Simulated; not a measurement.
# Epitaxial strain in Sn: moduli and critical thickness

Level of theory: DFT PBE, scalar-relativistic, plane waves, PAW. (420 eV cutoff, 10×10×6 k-mesh, Gaussian smearing of 0.10 eV, no spin polarisation)

Starting point, cell and atoms relaxed:

```yaml
crystal:
  lattice:
    - [3.32911, 3.32911, 0.00000]
    - [-3.32911, 3.32911, 0.00000]
    - [0.00000, 0.00000, 6.65821]
  atoms:
    - { symbol: Sn, position: [0.00000, 0.00000, 0.50000] }
    - { symbol: Sn, position: [0.00000, 0.50000, 0.25000] }
    - { symbol: Sn, position: [0.50000, 0.50000, 0.00000] }
    - { symbol: Sn, position: [0.50000, 0.00000, 0.75000] }
```

The a-b plane is strained alike in both directions, as on a substrate, while c and the atoms relax within the symmetry that the strain leaves. Stress is positive in compression; energies are free energies at the smearing used, per atom. In a metal the modulus and the response of c depend on the k mesh and the smearing, and in simple metals such as Al they can be off by tens of per cent.

```
strain (%) c (Å)  σ in plane (GPa)  ΔE (meV/atom)
      -3.0  6.8391              1.86          12.16
      -2.0  6.7758              1.19           5.18
      -1.0  6.7127              0.56           1.19
      +0.0  6.6582             -0.06           0.00
      +1.0  6.5863             -0.57           1.38
      +2.0  6.5216             -1.06           5.14
      +3.0  6.4557             -1.51          11.05
```

Get the biaxial modulus twice, from the stresses and from the energies of the innermost pair.

From stress: M = −Δσ/Δε = (0.56 − (-0.57)) / 0.020 = 56 GPa. Two in-plane directions each store σε/2, so the energy density is Mε²: M = (mean ΔE)/(V ε²) = 1.29 meV / (36.896 Å³ × 0.010²) × 0.16022 GPa Å³/meV = 56 GPa. The two agree.

How well does Mε², with M from the stresses, predict the outermost points?

11.7 meV predicted against 12.2 computed at -3.0 %; 11.7 meV predicted against 11.1 computed at +3.0 %. The departures hold terms beyond second order and the noise of the energies.

How does c respond, and up to what thickness can a film with 1 % or 2 % misfit stay coherent on a thick substrate?

c answers with ε_c = −0.95 ε. In an isotropic solid that ratio is 2ν/(1 − ν), so ν = r/(2 + r) = 0.32. A film of thickness h stores Mε²h per area, 5.6 mJ/m² per nm at 1 %. The Matthews–Blakeslee balance for pure edge misfit dislocations, h = b/(8πf(1 + ν)) × (ln(h/b) + 1), with b taken as the in-plane vector a = 4.71 Å, solved by iteration, gives 4.7 nm at f = 1 % and 1.6 nm at 2 %. This is an isotropic estimate in which the moduli cancel; the real Burgers vector, glide system, anisotropy and slow kinetics can shift it by a factor of a few, mostly upward.

Wall-clock times with 4 atoms in the input, where recorded: PBE single point, 7.6 s; PBE cell relaxation (6 runs), 30 to 35 s each. They ran on one thread (processor not recorded). This isn't a like-for-like benchmark. The program was a development build.
